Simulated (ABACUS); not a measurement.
# Ni3Pt (Pm-3m) in ABACUS: equation of state

How stiff is Ni3Pt in PBEsol, and what volume does it want? The cell is scaled to several volumes.

Program: ABACUS 3.10.1. These are calculated values, not measurements. Logs are shortened: lines on timing, memory, paths and dates and some standing lists are left out, and cuts for length are marked.

**1. Starting point**

The structure is cubic, space group Pm-3m (No. 221). The conventional cell has a = 3.625 Å, b = 3.625 Å, c = 3.625 Å, α = 90.00°, β = 90.00°, γ = 90.00°. Pt (site symmetry m-3m) has 12 Ni at 2.56 Å as nearest neighbours. Ni (site symmetry 4/mmm) has 4 Pt at 2.56 Å and 8 Ni at 2.56 Å as nearest neighbours.

The cell comes from a database or a generator and needn't be the stable form of this composition.

**2. Equation of state, PBEsol, collinear spin, ferromagnetic start, 11.19 Å³/atom (volume scaled by 0.94)**

The input, INPUT:

```
INPUT_PARAMETERS
suffix              Ni3Pt
calculation         scf
basis_type          pw
pseudo_dir          ./
symmetry            1
dft_functional      pbesol
ecutwfc             98
pseudo_rcut         7
nspin               2
nbands              46
ks_solver           dav
smearing_method     fd
smearing_sigma      0.00367493
scf_thr             1e-08
scf_nmax            100
mixing_type         broyden
mixing_beta         0.4
cal_force           1
cal_stress          1
kpar                4
```

The input, STRU:

```
ATOMIC_SPECIES
Pt 195.0840 Pt.upf
Ni 58.6934 Ni.upf

LATTICE_CONSTANT
1.8897261246

LATTICE_VECTORS
3.5505752776 0.0000000000 0.0000000000
0.0000000000 3.5505752776 0.0000000000
0.0000000000 0.0000000000 3.5505752776

ATOMIC_POSITIONS
Direct

Pt
0.0
1
0.0000000000 0.0000000000 0.0000000000 1 1 1 mag 0

Ni
0.0
3
0.5000000000 0.5000000000 0.0000000000 1 1 1 mag 1
0.0000000000 0.5000000000 0.5000000000 1 1 1 mag 1
0.5000000000 0.0000000000 0.5000000000 1 1 1 mag 1
```

The input, KPT:

```
K_POINTS
0
Gamma
7 7 7 0 0 0
```

Potentials or basis: PseudoDojo NC SR 0.4.1 PBEsol standard, plane waves.

On the command line:

```sh
OMP_NUM_THREADS=1 mpirun -np 4 abacus > log
```

running log:

```text
ABACUS v3.10.1

               Atomic-orbital Based Ab-initio Computation at UStc

 ------------------------------------------------------------------------------------

 READING GENERAL INFORMATION
                           global_out_dir = OUT.Ni3Pt/
                           global_in_card = INPUT
                               pseudo_dir = ./
                              orbital_dir =
                                    DSIZE = 4
                                    GSIZE = 1

 READING UNITCELL INFORMATION
                                    ntype = 2
                  lattice constant (Bohr) = 1.88973
              lattice constant (Angstrom) = 1

 READING ATOM TYPE 1
                               atom label = Pt
                      L=0, number of zeta = 1
                      L=1, number of zeta = 1
                      L=2, number of zeta = 1
             number of atom for this type = 1
               magnetization of element 1 = 0

 READING ATOM TYPE 2
                               atom label = Ni
                      L=0, number of zeta = 1
                      L=1, number of zeta = 1
                      L=2, number of zeta = 1
             number of atom for this type = 3
               magnetization of element 2 = 1

                        TOTAL ATOM NUMBER = 4
DIRECT COORDINATES
    atom                   x                   y                   z     mag                  vx                  vy                  vz
taud_Pt1            0.0000000000        0.0000000000        0.0000000000  0.0000        0.0000000000        0.0000000000        0.0000000000
taud_Ni1            0.5000000000        0.5000000000        0.0000000000  1.0000        0.0000000000        0.0000000000        0.0000000000
taud_Ni2            0.0000000000        0.5000000000        0.5000000000  1.0000        0.0000000000        0.0000000000        0.0000000000
taud_Ni3            0.5000000000        0.0000000000        0.5000000000  1.0000        0.0000000000        0.0000000000        0.0000000000

                          Volume (Bohr^3) = 302.06
                             Volume (A^3) = 44.7606

 Lattice vectors: (Cartesian coordinate: in unit of a_0)
             +3.55058                  +0                  +0
                   +0            +3.55058                  +0
                   +0                  +0            +3.55058
 Reciprocal vectors: (Cartesian coordinate: in unit of 2 pi/a_0)
            +0.281645                  -0                  +0
                   -0           +0.281645                  -0
                   +0                  -0           +0.281645
 The esolver type has been set to : ksdft_pw

                PAO radial cut off (Bohr) = 7

 Read in pseudopotential file is Pt.upf
                     pseudopotential type = NC
          exchange-correlation functional = PBESOL
                 nonlocal core correction = 1
                        valence electrons = 18
                                     lmax = 3
                           number of zeta = 4
                     number of projectors = 8
                           L of projector = 0
                           L of projector = 0
                           L of projector = 1
                           L of projector = 1
                           L of projector = 2
                           L of projector = 2
                           L of projector = 3
                           L of projector = 3
                PAO radial cut off (Bohr) = 7

 Read in pseudopotential file is Ni.upf
                     pseudopotential type = NC
          exchange-correlation functional = PBESOL
                 nonlocal core correction = 1
                        valence electrons = 18
                                     lmax = 2
                           number of zeta = 4
                     number of projectors = 6
                           L of projector = 0
                           L of projector = 0
                           L of projector = 1
                           L of projector = 1
                           L of projector = 2
                           L of projector = 2
     initial pseudo atomic orbital number = 40
 The readin total magnetization is 3

 SETUP THE ELECTRONS NUMBER
            electron number of element Pt = 18
      total electron number of element Pt = 18
            electron number of element Ni = 18
      total electron number of element Ni = 54
            AUTOSET number of electrons:  = 72
                           occupied bands = 36
                                   NBANDS = 46
                                   NLOCAL = 36

%%%%%%%%%%%%%%%%%%%%%%%%%%%%%%%%%%%%%%%%%%%%%%%%%%%%%%%%%%%%%%%%%%%%%%%%%%%%%%%%%%%%%%%%%%%%%%%%%%%%%%%%%%
 Warning: the number of valence electrons in pseudopotential > 10 for Pt: [Xe] 4f14 5d9 6s1
 Warning: the number of valence electrons in pseudopotential > 10 for Ni: [Ar] 3d8 4s2
 Pseudopotentials with additional electrons can yield (more) accurate outcomes, but may be less efficient.
 If you're confident that your chosen pseudopotential is appropriate, you can safely ignore this warning.
%%%%%%%%%%%%%%%%%%%%%%%%%%%%%%%%%%%%%%%%%%%%%%%%%%%%%%%%%%%%%%%%%%%%%%%%%%%%%%%%%%%%%%%%%%%%%%%%%%%%%%%%%%

 SETUP THE PLANE WAVE BASIS
 energy cutoff for charge/potential (unit:Ry) = 392
            fft grid for charge/potential = [ 45, 45, 45 ]
                        fft grid division = [ 1, 1, 1 ]
        big fft grid for charge/potential = [ 45, 45, 45 ]
                                     nbxx = 91125
                                     nrxx = 91125

 SETUP PLANE WAVES FOR CHARGE/POTENTIAL
                    number of plane waves = 39607
                         number of sticks = 1405

 PARALLEL PW FOR CHARGE/POTENTIAL
     PROC   COLUMNS(POT)             PW
        1           1405          39607
 --------------- sum -------------------
        1           1405          39607
                            number of |g| = 375
                                  max |g| = 35.3783
                                  min |g| = 0

----------- Double Check Mixing Parameters Begin ------------
mixing_type: broyden
mixing_beta: 0.4
mixing_gg0: 1
mixing_gg0_min: 0.1
mixing_beta_mag: 1.6
mixing_gg0_mag: 0
mixing_ndim: 8
----------- Double Check Mixing Parameters End ------------

 LATTICE VECTORS: (CARTESIAN COORDINATE: IN UNIT OF A0)
             +3.55058                  +0                  +0
                   +0            +3.55058                  +0
                   +0                  +0            +3.55058
                       right hand lattice = 1
                                   NORM_A = 3.55058
                                   NORM_B = 3.55058
                                   NORM_C = 3.55058
                           ALPHA (DEGREE) = 90
                           BETA  (DEGREE) = 90
                           GAMMA (DEGREE) = 90

 The lattice vectors have been changed (STRU_SIMPLE.cif)

(for optimal symmetric configuration:)
                             BRAVAIS TYPE = 1
                     BRAVAIS LATTICE NAME = 01. Cubic P (simple)
                                    ibrav = 1
                                    IBRAV = 1
                                  BRAVAIS = SIMPLE CUBIC
                       LATTICE CONSTANT A = 3.55058
Original cell was already a primitive cell.
                        ROTATION MATRICES = 48
              PURE POINT GROUP OPERATIONS = 48
                   SPACE GROUP OPERATIONS = 48
                              POINT GROUP = O_h
               POINT GROUP IN SPACE GROUP = O_h

 SETUP K-POINTS
                                    nspin = 2
                   Input type of k points = Monkhorst-Pack(Gamma)
                                   nkstot = 343
                       right hand lattice = 1
(for reciprocal lattice: )
                             BRAVAIS TYPE = 1
                     BRAVAIS LATTICE NAME = 01. Cubic P (simple)
                                    ibrav = 1
                       right hand lattice = 1
(for k-lattice: )
                             BRAVAIS TYPE = 1
                     BRAVAIS LATTICE NAME = 01. Cubic P (simple)
                                    ibrav = 1
                       right hand lattice = 1
                        ROTATION MATRICES = 48
                               nkstot_ibz = 20
K-POINTS REDUCTION ACCORDING TO SYMMETRY
     IBZ    DIRECT_X    DIRECT_Y    DIRECT_Z  WEIGHT  ibz2bz
       1  0.00000000  0.00000000  0.00000000  0.0029       0
       2  0.14285714  0.00000000  0.00000000  0.0175       1
       3  0.28571429  0.00000000  0.00000000  0.0175       2
       4  0.42857143  0.00000000  0.00000000  0.0175       3
       5  0.14285714  0.14285714  0.00000000  0.0350       8
       6  0.28571429  0.14285714  0.00000000  0.0700       9
[... 12 lines left out ...]
      19  0.42857143  0.28571429  0.42857143  0.0700     122
      20  0.42857143  0.42857143  0.42857143  0.0233     171

                               nkstot now = 20
[... K-POINTS DIRECT COORDINATES: 20 rows ...]

           k-point number in this process = 5
       minimum distributed K point number = 5
[... stars of the k points ...]
                             nks(nspin=2) = 10
                          nkstot(nspin=2) = 40

[... K-POINTS CARTESIAN COORDINATES: 10 rows ...]

[... K-POINTS DIRECT COORDINATES: 10 rows ...]

 SETUP PLANE WAVES FOR WAVE FUNCTIONS
     energy cutoff for wavefunc (unit:Ry) = 98
              fft grid for wave functions = [ 45, 45, 45 ]
                    number of plane waves = 5497
                         number of sticks = 373

 PARALLEL PW FOR WAVE FUNCTIONS
     PROC   COLUMNS(POT)             PW
        1            373           5497
 --------------- sum -------------------
        1            373           5497

 SETUP NONLOCAL PSEUDOPOTENTIALS IN PLANE WAVE BASIS
 Pt non-local projectors:
 projector 1 L=0
 projector 2 L=0
 projector 3 L=1
 projector 4 L=1
 projector 5 L=2
 projector 6 L=2
 projector 7 L=3
 projector 8 L=3
 Ni non-local projectors:
 projector 1 L=0
 projector 2 L=0
 projector 3 L=1
 projector 4 L=1
 projector 5 L=2
 projector 6 L=2
      TOTAL NUMBER OF NONLOCAL PROJECTORS = 86

 Init Non-Local PseudoPotential table :
 Init Non-Local-Pseudopotential done.

                                     npwx = 4961

 Make real space PAO into reciprocal space.
       max mesh points in Pseudopotential = 701
     dq(describe PAO in reciprocal space) = 0.01
                                    max q = 1192

 number of pseudo atomic orbitals for Pt is 4
WARNING: norm of atomic wavefunction # 3 of atomic type Pt is 0.999889, renormalized
WARNING: norm of atomic wavefunction # 4 of atomic type Pt is 0.997658, renormalized

 number of pseudo atomic orbitals for Ni is 4
WARNING: norm of atomic wavefunction # 3 of atomic type Ni is 0.999993, renormalized
WARNING: norm of atomic wavefunction # 4 of atomic type Ni is 0.997817, renormalized

 -------------------------------------------
 SELF-CONSISTENT
 -------------------------------------------
                                 init_chg = atomic

 PW ALGORITHM --------------- ION=   1  ELEC=   1--------------------------------

          total magnetism (Bohr mag/cell) = 1.23904
       absolute magnetism (Bohr mag/cell) = 1.26819
                        nelec for spin up = 36.6195
                      nelec for spin down = 35.3805
[... 193 lines left out ...]
 Density error is 6.14209412156e-09
                          Error Threshold = 9.79562745422e-11
----------------------------------------------------------
     Energy           Rydberg                 eV
----------------------------------------------------------
 E_KohnSham     -1267.0377328906     -17238.9327483146
 E_KS(sigma->0) -1267.0358454380     -17238.9070682046
 E_Harris       -1267.0381292961     -17238.9381416871
 E_band         -61.1281601098       -831.6912857502
 E_one_elec     -518.8305981202      -7059.0524311823
 E_Hartree      312.2642007440       4248.5724115338
 E_xc           -174.8755597968      -2379.3040541764
 E_Ewald        -885.5920008124      -12049.0973142696
 E_entropy(-TS) -0.0037749052        -0.0513602200
 E_descf        0.0000000000         0.0000000000
 E_exx          0.0000000000         0.0000000000
 E_Fermi        1.5933835218         21.6790949963
----------------------------------------------------------

 charge density convergence is achieved
 final etot is -17238.932748 eV
 EFERMI = 21.679094996 eV

 STATE ENERGY(eV) AND OCCUPATIONS    NSPIN == 2
SPIN UP :
 1/5 kpoint (Cartesian) = 0.0000 0.0000 0.0000 (4945 pws)
       1       -81.6498     0.00291545
       2       -81.6192     0.00291545
       3       -81.6192     0.00291545
       4       -77.3128     0.00291545
       5       -42.2570     0.00291545
       6       -42.2570     0.00291545
[... 230 lines left out ...]
      45        34.6072        0.00000
      46        34.6578        0.00000

SPIN DOWN :
 1/5 kpoint (Cartesian) = 0.0000 0.0000 0.0000 (4945 pws)
       1       -80.9981     0.00291545
       2       -80.9668     0.00291545
       3       -80.9668     0.00291545
       4       -77.1319     0.00291545
       5       -41.5617     0.00291545
       6       -41.5617     0.00291545
[... 38 lines left out ...]
      45        34.4448        0.00000
      46        34.4448        0.00000

[... levels at 4 further k points ...]

------------------------------------------------------------------------------------------
 TOTAL-FORCE (eV/Angstrom)
------------------------------------------------------------------------------------------
                       Pt1         0.0000000000         0.0000000000         0.0000000000
                       Ni1         0.0000000000         0.0000000000         0.0000000000
                       Ni2         0.0000000000         0.0000000000         0.0000000000
                       Ni3         0.0000000000         0.0000000000         0.0000000000
------------------------------------------------------------------------------------------

----------------------------------------------------------------
 TOTAL-STRESS (KBAR)
----------------------------------------------------------------
       103.8754623504         0.0000000000         0.0000000000
        -0.0000000000       103.8754623504        -0.0000000000
         0.0000000000        -0.0000000000       103.8754623504
----------------------------------------------------------------
 TOTAL-PRESSURE: 103.875462 KBAR

 --------------------------------------------
 !FINAL_ETOT_IS -17238.9327483145571023 eV
 --------------------------------------------
```

Wall time 41 s (4 MPI ranks of Intel Xeon 6975P-C (Granite Rapids), shared host); peak memory 0.76 GiB.

What came out:

| Property | Result |
| --- | --- |
| Free energy | -17238.9327 eV |
| Pressure | 10.4 GPa |
| Band gap on the k mesh | none (metal or under the smearing width) |
| Net moment | 2.01 μB per cell |
| Absolute moment | 2.25 μB per cell |

**3. Equation of state, PBEsol, collinear spin, ferromagnetic start, 11.43 Å³/atom (volume scaled by 0.96)**

INPUT is that of step 2.

STRU: that of step 2 with these lines changed.

```diff
@@ -8,5 +8,5 @@
 LATTICE_VECTORS
-3.5505752776 0.0000000000 0.0000000000
-0.0000000000 3.5505752776 0.0000000000
-0.0000000000 0.0000000000 3.5505752776
+3.5755801527 0.0000000000 0.0000000000
+0.0000000000 3.5755801527 0.0000000000
+0.0000000000 0.0000000000 3.5755801527
```

KPT is that of step 2.

Potentials or basis: PseudoDojo NC SR 0.4.1 PBEsol standard, plane waves.

On the command line:

```sh
OMP_NUM_THREADS=1 mpirun -np 4 abacus > log
```

It took 45 s on 4 MPI ranks of Intel Xeon 6975P-C (Granite Rapids), shared host; peak memory 0.76 GiB.

Results (log left out):

| Quantity | Value |
| --- | --- |
| Free energy | -17238.9771 eV |
| Pressure | 4.6 GPa |
| Band gap on the k mesh | none (metal or under the smearing width) |
| Net moment | 2.04 μB per cell |
| Absolute moment | 2.29 μB per cell |

**4. Equation of state, PBEsol, collinear spin, ferromagnetic start, 11.67 Å³/atom (volume scaled by 0.98)**

INPUT is that of step 3.

STRU: that of step 3 with these lines changed.

```diff
@@ -8,5 +8,5 @@
 LATTICE_VECTORS
-3.5755801527 0.0000000000 0.0000000000
-0.0000000000 3.5755801527 0.0000000000
-0.0000000000 0.0000000000 3.5755801527
+3.6002401054 0.0000000000 0.0000000000
+0.0000000000 3.6002401054 0.0000000000
+0.0000000000 0.0000000000 3.6002401054
```

KPT is that of step 3.

On the command line:

```sh
OMP_NUM_THREADS=1 mpirun -np 4 abacus > log
```

Wall time 42 s (4 MPI ranks of Intel Xeon 6975P-C (Granite Rapids), shared host); peak memory 0.8 GiB.

Results (log left out):

```yaml
Free_energy: -17238.9887 eV
Pressure: -0.6 GPa
Band_gap_on_the_k_mesh: none (metal or under the smearing width)
Net_moment: 2.07 μB per cell
Absolute_moment: 2.34 μB per cell
```

**5. Equation of state, PBEsol, collinear spin, ferromagnetic start, 11.90 Å³/atom**

INPUT is that of step 4.

STRU: that of step 4 with these lines changed.

```diff
@@ -8,5 +8,5 @@
 LATTICE_VECTORS
-3.6002401054 0.0000000000 0.0000000000
-0.0000000000 3.6002401054 0.0000000000
-0.0000000000 0.0000000000 3.6002401054
+3.6245667900 0.0000000000 0.0000000000
+0.0000000000 3.6245667900 0.0000000000
+0.0000000000 0.0000000000 3.6245667900
```

KPT is that of step 4.

On the command line:

```sh
OMP_NUM_THREADS=1 mpirun -np 4 abacus > log
```

Run time: 49 s. Hardware: 4 MPI ranks of Intel Xeon 6975P-C (Granite Rapids), shared host; peak memory 0.76 GiB.

It converged, with:

- Free energy: -17238.9715 eV
- Pressure: -5.1 GPa
- Band gap on the k mesh: none (metal or under the smearing width)
- Net moment: 2.12 μB per cell
- Absolute moment: 2.40 μB per cell

(Continued in part 2 of 2.)
